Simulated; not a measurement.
# CuS (F-43m): a series of runs

One crystal, CuS, is run at these levels: HSE(alpha, omega); tasks: single point.

All numbers are computed with an electronic-structure code; they aren't measurements. Logs are shortened: lines on timing, memory, paths and dates and some standing lists are left out, and cuts for length are marked.

### 1 The crystal as given

The structure is cubic, space group F-43m (No. 216). The conventional cell has a = 5.160 Å, b = 5.160 Å, c = 5.160 Å, α = 90.00°, β = 90.00°, γ = 90.00°. Cu (site symmetry -43m) is surrounded by 4 S at 2.23 Å. S (site symmetry -43m) has 4 Cu at 2.23 Å as nearest neighbours.

Measurements of this composition are mostly on another form, of space group No. 194.

### 2 Single point, HSE(alpha, omega)

Input file input.yaml:

```yaml
crystal:
  lattice:
    - [0.0, 2.5800301133, 2.5800301133]
    - [2.5800301133, 0.0, 2.5800301133]
    - [2.5800301133, 2.5800301133, 0.0]
  atoms:
    - { symbol: Cu, position: [0.75, 0.75, 0.75] }
    - { symbol: S, position: [0.0, 0.0, 0.0] }
kpoints:
  mp_grid: { grid: [5, 5, 5] }
scf:
  occupations: { method: fermi_dirac, width: 0.05 }
hamiltonian:
  xc: { preset: hse06, exx: { coeff: 0.25, omega: 0.1 } }
  pseudopotentials: { kind: all_electron, datasets: crystal }
output:
  forces: true
  stress: true
```

Potentials or basis: all-electron PAW datasets made for the crystal.

On the command line:

```
$ dft run input.yaml --threads 1 --pin off --max-ram 3072MiB --backend cpu --events-out ev --progress --plain --runs-dir out
```

The program printed:

```text
Warning: RAYON_NUM_THREADS=1 ignored (pool sized by the plan → 1); use --threads N
hamiltonian.pseudopotentials.datasets: crystal makes datasets for this crystal and solves the spheres of its atoms anew in each pass: cutoff 360.0 eV, the density's 1440.0 eV;, for an error of 0.50 meV an atom under PBE, 1.0 meV for the cell; an energy difference from a run of another recipe may be off by several times the error for the cell, under r2SCAN by more, where some 0.1 meV an atom stays at smaller errors; S in spheres of 1.000 Å, 6 of its electrons in bands; Cu in spheres of 1.228 Å, 19 of its electrons in bands
exact exchange: scf.exx.singularity resolves to wigner_seitz, which cuts the screened interaction at the faces of the exchange supercell's Wigner-Seitz cell, so that each pair interacts once, at the shortest of its separations (the periodic images that this leaves out come, for a point-like exchange hole, to about 0.024 eV on a filled level). The cut falls within the interaction's reach, and what an exchange supercell this small leaves in the energy, the band gaps and, where it is computed, the pressure is not bounded here. The exchange supercell (the smallest cell that an SCF of this deck is solved on times the 5×5×5 mesh of the exchange sum) has its nearest image at L = 18.24 Å, 1.82 times the interaction's range 1/ω = 10.00 Å. A denser mesh of the exchange sum (kpoints.mp_grid; where a k-mesh is refused, the cell repeated along its short axes), shrinks what is left. The k-mesh (kpoints.mp_grid) can leave an error of its own, as it does under a semilocal functional: two runs of this structure under PBE, one on that k-mesh and one on a denser one or on the cell repeated (per cell), show about how large it is in the energy; in a metal the hybrid's can be larger than they show. Converge the k-mesh under the hybrid itself. See scf.exx.q_mesh
Engine: dft, aarch64-unknown-linux-gnu
Pseudopotentials: kind: all_electron
Pseudopotential: Cu, paw, valence charge 19, recommended cutoff 360 eV (normal), crystal/all_electron/pbe/scalar/gaussian/Cu, Koelling and Harmon's equation, gaussian nucleus
Pseudopotential: S, paw, valence charge 6, recommended cutoff 360 eV (normal), crystal/all_electron/pbe/scalar/gaussian/S, Koelling and Harmon's equation, gaussian nucleus
Functional definition: unnamed
  parameter a_1 = 0.25
  parameter omega_1 = 0.1/angstrom
  exchange = pbe_x + (-a_1)*pbe_x_sr(omega_1) + a_1*exact_x_sr(omega_1)
  correlation = pbe_c
Crystal: 2 atoms, lattice volume = 34.348 Å³
Basis set: ecut = 360 eV, 531 PW (Γ), exchange–correlation on 48×48×48 points (8 copies of the dense FFT grid, shifted against one another)
Bands: 17, of which v1, the nominal top of the filled ones, is band 13 counted from 1 (12 counted from 0)
Symmetry: 24 space group operations
Space group: F-43m (ITA 216), of the structure as read, at distance tolerance 3.3e-5 Å
k-points: 10 of 125 (time reversal used)
Non-local potential: Cu, projectors of the file, l = 0: 3, l = 1: 3, l = 2: 2
Non-local potential: S, projectors of the file, l = 0: 1, l = 1: 1, l = 2: 2
PAW form: soft (Blöchl's): semilocal exchange-correlation on the pseudo side does not see the compensation charge
PAW one-centre angular grid: Cu, 590 points (default); XC on its mesh's 1887 points in the sphere
PAW one-centre angular grid: S, 110 points (default); XC on its mesh's 1883 points in the sphere
Initial density: superposition of atomic densities (neutral atoms: chi_scale 0, normalization atom)
Initial wavefunctions: pseudopotential atomic-orbital guess
Functional: x = pbe(κ = 0.804, μ = 0.2195149727645171) + 0.25 (exact − pbe) at short range (hse, ω = 0.1 Å⁻¹), c = pbe(β = 0.06672455060314922)
iter 1 solved again at ethr=3.62e-2 eV; its pass at ethr=1.00e-1 eV (dr2=9.04e0 eV) is discarded
SCF iter   1: F=—  HF=-55899.094123 eV  |F-HF|=—  |Δ(HF+E_count)|=         —  Δρ=1.60e-1  dr2=9.05e0  ethr=3.62e-2  ⟨swp⟩=2.0  Hψ=916  notcnv=0
preconditioner: auto → none  [insulator: Δε(μ)=0.243 eV  Ē_g=9.994 eV  σ=0.050 eV  W_gap=0.78  n_scr=14 (ndim 8)  ℏωp=26.1 eV  f_vac=0.007  D(μ)=1.48/eV (n_scr^D=14)]
SCF iter   2: F=—  HF=-55903.305541 eV  |F-HF|=—  |Δ(HF+E_count)|=    4.21e0  Δρ=1.78e-1  dr2=1.14e1  ethr=3.62e-2  ⟨swp⟩=3.4  Hψ=495  notcnv=0
SCF iter   3: F=—  HF=-55898.117849 eV  |F-HF|=—  |Δ(HF+E_count)|=    5.19e0  Δρ=7.25e-2  dr2=1.97e0  ethr=3.62e-2  ⟨swp⟩=3.0  Hψ=364  notcnv=0
SCF iter   4: F=—  HF=-55897.498741 eV  |F-HF|=—  |Δ(HF+E_count)|=   6.19e-1  Δρ=4.07e-2  dr2=5.78e-1  ethr=7.89e-3  ⟨swp⟩=3.2  Hψ=453  notcnv=0
SCF iter   5: F=—  HF=-55897.395121 eV  |F-HF|=—  |Δ(HF+E_count)|=   1.04e-1  Δρ=1.36e-2  dr2=5.86e-2  ethr=2.31e-3  ⟨swp⟩=2.0  Hψ=340  notcnv=0
iter 6 solved again at ethr=3.06e-6 eV; its pass at ethr=2.34e-4 eV (dr2=7.65e-4 eV) is discarded
SCF iter   6: F=—  HF=-55897.384027 eV  |F-HF|=—  |Δ(HF+E_count)|=   1.11e-2  Δρ=1.35e-3  dr2=7.74e-4  ethr=3.06e-6  ⟨swp⟩=2.7  Hψ=772  notcnv=0
SCF iter   7: F=—  HF=-55896.147787 eV  |F-HF|=—  |Δ(HF+E_count)|=         —  Δρ=3.57e-2  dr2=4.23e-1  ethr=3.06e-6  ⟨swp⟩=5.3  Hψ=789  notcnv=0  defer=2
SCF iter   8: F=—  HF=-55896.065960 eV  |F-HF|=—  |Δ(HF+E_count)|=   8.18e-2  Δρ=1.47e-2  dr2=6.54e-2  ethr=3.06e-6  ⟨swp⟩=4.2  Hψ=622  notcnv=0
SCF iter   9: F=—  HF=-55896.047622 eV  |F-HF|=—  |Δ(HF+E_count)|=   1.83e-2  Δρ=4.99e-4  dr2=6.05e-5  ethr=3.06e-6  ⟨swp⟩=4.3  Hψ=600  notcnv=0
SCF iter  10: F=—  HF=-55896.048115 eV  |F-HF|=—  |Δ(HF+E_count)|=   4.93e-4  Δρ=2.45e-4  dr2=1.03e-5  ethr=2.42e-7  ⟨swp⟩=3.0  Hψ=493  notcnv=0
SCF iter  11: F=—  HF=-55896.048112 eV  |F-HF|=—  |Δ(HF+E_count)|=   2.73e-6  Δρ=2.69e-4  dr2=2.15e-5  ethr=4.11e-8  ⟨swp⟩=3.0  Hψ=415  notcnv=0
SCF iter  12: F=—  HF=-55896.048117 eV  |F-HF|=—  |Δ(HF+E_count)|=   5.38e-6  Δρ=2.74e-5  dr2=3.25e-7  ethr=4.11e-8  ⟨swp⟩=3.0  Hψ=358  notcnv=0
SCF iter  13: F=—  HF=-55896.048118 eV  |F-HF|=—  |Δ(HF+E_count)|=   5.16e-7  Δρ=1.87e-5  dr2=1.43e-7  ethr=1.30e-9  ⟨swp⟩=3.4  Hψ=385  notcnv=0
SCF iter  14: F=—  HF=-55896.048118 eV  |F-HF|=—  |Δ(HF+E_count)|=   2.16e-7  Δρ=7.32e-6  dr2=2.18e-8  ethr=5.70e-10  ⟨swp⟩=2.0  Hψ=294  notcnv=0
SCF iter  15: F=-55896.048117 eV  HF=-55896.048117 eV  |F-HF|=2.04e-10  |Δ(HF+E_count)|=   1.98e-7  Δρ=7.66e-7  dr2=2.57e-10  ethr=8.73e-11  ⟨swp⟩=3.0  Hψ=323  notcnv=0
SCF 1 converged in 15 iterations: F = -55896.048108 eV  dr2 = 2.57e-10
  Residual-converged pass: ⟨swp⟩=3.1  Hψ=393  notcnv=0  max |occ|·‖R‖ = 4.2e-6 eV (tolerance 5.3e-6 eV)  dr2=2.51e-10  dr2_onsite=1.80e-10  max |Δocc| = 3.5e-6
hybrid outer 1: dexx = +1.079e-11 eV
hybrid SCF converged: 1 outer / 15 inner (+0 warm-up), last move |dexx| = 1.08e-11 eV
Stability not checked: this state was not tested for a lower state beside it, because the functional holds exact exchange (a hybrid, or Hartree-Fock), whose exchange loop this test does not read (fock_operator; see scf.lower_state_search)
Free energy (F): -55896.048108 eV
Harris-Foulkes:  -55896.048108 eV  (|F-HF|=2.04e-10)
Internal energy: -55896.044478 eV  (E = F + TS)
E sigma→0 (E₀):  -55896.046293 eV
Entropy (-TS):   -0.003630 eV (-1.815 meV/atom)
Past the cutoff: the bands carry plane waves up to 1.75 times it, of which those up to 1.5 times it add -0.000321 eV an atom, each by itself; the spheres take 0.000604 eV an atom off the energy for waves past 1.75 times it
Past the cutoffs: a stress includes -0.0002 GPa for waves and charges beyond them, in addition to the slope of what the spheres take
In the spheres:  the bands' charges fall short by 2.2e-5 e at most (sound up to 1e-3)
Fermi energy:    8.128948 eV
--- Per-component energies (eV) ---
  E_band       = -558.347568
  E_kinetic    = 225.349421
  E_local      = -3672.479100  (includes V_loc(G=0)·N_el)
  E_nonlocal   = -1312.385167
  E_hartree    = 1823.740779
  E_xc         = -84.506380
  E_vxc        = -107.983423  (∫ρ·V_xc dr)
  E_exx        = -125.070215  (= α·E_x^exact, valence–valence)
  E_paw        = -57343.573311  (= ΣΔE_a)
  E_vpaw       = -6475.897360  (= ΣTr[D̂ρ^β])
  E_ewald      = -2794.826446
  E_smearing   = -0.003630  (= −TS)
  E_closure    = 7387.705942  (closes the sum)
  Σ components = -55896.048108   (vs F -55896.048108, Δ=0.00e0)
  The terms above E_closure are by the made datasets' own strengths, without shells solved beside the bands.
--- Forces (eV/Å), atoms counted from 1 ---
  atom   1  Cu     0.00000000     0.00000000    -0.00000000
  atom   2  S      0.00000000    -0.00000000     0.00000000
  max |Σ_I F_I| component: 1.13e-16 eV/Å
--- Stress (GPa, compression-positive) ---
        0.911920      -0.000000      -0.000000
        0.000000       0.911920      -0.000000
       -0.000000      -0.000000       0.911920
  P = ⅓ Tr σ = 0.9119 GPa (9.119 kbar)
--- Band table (eV; the first three rows and the last of 10) ---
  k-point 0: bands = ["-109.9104", "-65.6973", "-65.6973", "-65.6973", "-7.2698", "2.9796", "2.9796", "2.9796", "4.4093", "4.4093", "10.0593", "10.0593", "10.0593", "13.0979", "16.9583"]
  k-point 1: bands = ["-109.9104", "-65.6971", "-65.6971", "-65.6971", "-6.9041", "2.6773", "3.0724", "3.0724", "4.4070", "4.4070", "7.6171", "9.4882", "9.4882", "14.3365", "17.2330"]
  k-point 2: bands = ["-109.9104", "-65.6969", "-65.6969", "-65.6967", "-6.1992", "2.0812", "3.1852", "3.1852", "4.4993", "4.4993", "5.2315", "8.5942", "8.5942", "14.3409", "17.5176"]
  k-point 9: bands = ["-109.9104", "-65.6971", "-65.6966", "-65.6964", "-5.7617", "2.3720", "3.0298", "3.6184", "4.4681", "4.5323", "5.3614", "5.7699", "6.8401", "15.7999", "17.0500"]
```

It took 3.1 min on 1 thread of Arm Neoverse V1, shared host; peak memory 0.88 GiB.

Results:

```yaml
Free_energy: -55896.0481 eV
Pressure: 0.9 GPa
Band_gap_on_the_k_mesh: none (metal or under the smearing width)
```

Caveat: the k mesh is coarse (spacing up to 0.42 Å⁻¹), so the values aren't converged, least of all with exact exchange; the k mesh is thin for a metal, which can move the energy by tens of meV per atom; the run has no spin polarisation.

### 3 Single point, HSE(alpha, omega)

Changes to input.yaml since step 2:

```diff
@@ -13,3 +13,3 @@
 hamiltonian:
-  xc: { preset: hse06, exx: { coeff: 0.25, omega: 0.1 } }
+  xc: { preset: hse06, exx: { coeff: 0.25, omega: 0.15 } }
   pseudopotentials: { kind: all_electron, datasets: crystal }
```

Potentials or basis: all-electron PAW datasets made for the crystal.

On the command line:

```
$ dft run input.yaml --threads 1 --pin off --max-ram 3072MiB --backend cpu --events-out ev --progress --plain --runs-dir out
```

The program printed:

```text
Warning: RAYON_NUM_THREADS=1 ignored (pool sized by the plan → 1); use --threads N
hamiltonian.pseudopotentials.datasets: crystal makes datasets for this crystal and solves the spheres of its atoms anew in each pass: cutoff 360.0 eV, the density's 1440.0 eV;, for an error of 0.50 meV an atom under PBE, 1.0 meV for the cell; an energy difference from a run of another recipe may be off by several times the error for the cell, under r2SCAN by more, where some 0.1 meV an atom stays at smaller errors; S in spheres of 1.000 Å, 6 of its electrons in bands; Cu in spheres of 1.228 Å, 19 of its electrons in bands
Engine: dft, aarch64-unknown-linux-gnu
Pseudopotentials: kind: all_electron
Pseudopotential: Cu, paw, valence charge 19, recommended cutoff 360 eV (normal), crystal/all_electron/pbe/scalar/gaussian/Cu, Koelling and Harmon's equation, gaussian nucleus
Pseudopotential: S, paw, valence charge 6, recommended cutoff 360 eV (normal), crystal/all_electron/pbe/scalar/gaussian/S, Koelling and Harmon's equation, gaussian nucleus
Functional definition: unnamed
  parameter a_1 = 0.25
  parameter omega_1 = 0.15/angstrom
  exchange = pbe_x + (-a_1)*pbe_x_sr(omega_1) + a_1*exact_x_sr(omega_1)
  correlation = pbe_c
Crystal: 2 atoms, lattice volume = 34.348 Å³
Basis set: ecut = 360 eV, 531 PW (Γ), exchange–correlation on 48×48×48 points (8 copies of the dense FFT grid, shifted against one another)
Bands: 17, of which v1, the nominal top of the filled ones, is band 13 counted from 1 (12 counted from 0)
Symmetry: 24 space group operations
Space group: F-43m (ITA 216), of the structure as read, at distance tolerance 3.3e-5 Å
k-points: 10 of 125 (time reversal used)
Non-local potential: Cu, projectors of the file, l = 0: 3, l = 1: 3, l = 2: 2
Non-local potential: S, projectors of the file, l = 0: 1, l = 1: 1, l = 2: 2
PAW form: soft (Blöchl's): semilocal exchange-correlation on the pseudo side does not see the compensation charge
PAW one-centre angular grid: Cu, 590 points (default); XC on its mesh's 1887 points in the sphere
PAW one-centre angular grid: S, 110 points (default); XC on its mesh's 1883 points in the sphere
Initial density: superposition of atomic densities (neutral atoms: chi_scale 0, normalization atom)
Initial wavefunctions: pseudopotential atomic-orbital guess
Functional: x = pbe(κ = 0.804, μ = 0.2195149727645171) + 0.25 (exact − pbe) at short range (hse, ω = 0.15 Å⁻¹), c = pbe(β = 0.06672455060314922)
iter 1 solved again at ethr=3.62e-2 eV; its pass at ethr=1.00e-1 eV (dr2=9.04e0 eV) is discarded
SCF iter   1: F=—  HF=-55899.094123 eV  |F-HF|=—  |Δ(HF+E_count)|=         —  Δρ=1.60e-1  dr2=9.05e0  ethr=3.62e-2  ⟨swp⟩=2.0  Hψ=916  notcnv=0
preconditioner: auto → none  [insulator: Δε(μ)=0.243 eV  Ē_g=9.994 eV  σ=0.050 eV  W_gap=0.78  n_scr=14 (ndim 8)  ℏωp=26.1 eV  f_vac=0.007  D(μ)=1.48/eV (n_scr^D=14)]
SCF iter   2: F=—  HF=-55903.305541 eV  |F-HF|=—  |Δ(HF+E_count)|=    4.21e0  Δρ=1.78e-1  dr2=1.14e1  ethr=3.62e-2  ⟨swp⟩=3.4  Hψ=495  notcnv=0
SCF iter   3: F=—  HF=-55898.109971 eV  |F-HF|=—  |Δ(HF+E_count)|=    5.20e0  Δρ=7.21e-2  dr2=1.95e0  ethr=3.62e-2  ⟨swp⟩=3.0  Hψ=365  notcnv=0
[... 17 lines left out ...]
hybrid outer 1: dexx = +4.195e-11 eV
hybrid SCF converged: 1 outer / 17 inner (+0 warm-up), last move |dexx| = 4.20e-11 eV
Stability not checked: this state was not tested for a lower state beside it, because the functional holds exact exchange (a hybrid, or Hartree-Fock), whose exchange loop this test does not read (fock_operator; see scf.lower_state_search)
Free energy (F): -55896.056547 eV
Harris-Foulkes:  -55896.056547 eV  (|F-HF|=7.28e-12)
Internal energy: -55896.052289 eV  (E = F + TS)
E sigma→0 (E₀):  -55896.054418 eV
Entropy (-TS):   -0.004257 eV (-2.129 meV/atom)
Past the cutoff: the bands carry plane waves up to 1.75 times it, of which those up to 1.5 times it add -0.000313 eV an atom, each by itself; the spheres take 0.000604 eV an atom off the energy for waves past 1.75 times it
Past the cutoffs: a stress includes -0.0002 GPa for waves and charges beyond them, in addition to the slope of what the spheres take
In the spheres:  the bands' charges fall short by 2.1e-5 e at most (sound up to 1e-3)
Fermi energy:    8.139392 eV
--- Per-component energies (eV) ---
  E_band       = -555.835251
  E_kinetic    = 225.363963
  E_local      = -3672.534515  (includes V_loc(G=0)·N_el)
  E_nonlocal   = -1312.340889
  E_hartree    = 1823.792266
  E_xc         = -85.523675
  E_vxc        = -109.004287  (∫ρ·V_xc dr)
  E_exx        = -122.593731  (= α·E_x^exact, valence–valence)
  E_paw        = -57345.157352  (= ΣΔE_a)
  E_vpaw       = -6477.484771  (= ΣTr[D̂ρ^β])
  E_ewald      = -2794.826446
  E_smearing   = -0.004257  (= −TS)
  E_closure    = 7387.768090  (closes the sum)
  Σ components = -55896.056547   (vs F -55896.056547, Δ=0.00e0)
  The terms above E_closure are by the made datasets' own strengths, without shells solved beside the bands.
--- Forces (eV/Å), atoms counted from 1 ---
  atom   1  Cu     0.00000000     0.00000000     0.00000000
  atom   2  S      0.00000000    -0.00000000     0.00000000
  max |Σ_I F_I| component: 1.02e-16 eV/Å
--- Stress (GPa, compression-positive) ---
        1.043426       0.000000       0.000000
        0.000000       1.043426      -0.000000
       -0.000000      -0.000000       1.043426
  P = ⅓ Tr σ = 1.0434 GPa (10.434 kbar)
--- Band table (eV; the first three rows and the last of 10) ---
  k-point 0: bands = ["-109.8062", "-65.5932", "-65.5932", "-65.5932", "-7.1626", "3.0807", "3.0807", "3.0807", "4.5107", "4.5107", "9.9826", "9.9826", "9.9826", "13.0216", "16.8682"]
  k-point 1: bands = ["-109.8062", "-65.5931", "-65.5931", "-65.5930", "-6.7973", "2.7802", "3.1737", "3.1737", "4.5086", "4.5086", "7.6682", "9.4241", "9.4241", "14.2549", "17.1444"]
  k-point 2: bands = ["-109.8061", "-65.5929", "-65.5929", "-65.5926", "-6.0933", "2.1884", "3.2867", "3.2867", "4.6007", "4.6007", "5.3352", "8.5741", "8.5741", "14.2607", "17.4320"]
  k-point 9: bands = ["-109.8061", "-65.5929", "-65.5925", "-65.5923", "-5.6557", "2.4773", "3.1335", "3.7202", "4.5707", "4.6348", "5.4629", "5.8729", "6.9363", "15.7179", "16.9621"]
```

Wall time 3.6 min (1 thread of Arm Neoverse V1, shared host); peak memory 0.93 GiB.

What came out:

```
Free energy            : -55896.0565 eV
Pressure               : 1.0 GPa
Band gap on the k mesh : none (metal or under the smearing width)
```

Caveat: the k mesh is coarse (spacing up to 0.42 Å⁻¹), so the values aren't converged, least of all with exact exchange; the k mesh is thin for a metal, which can move the energy by tens of meV per atom; the run has no spin polarisation.

(Continued in part 2 of 2.)
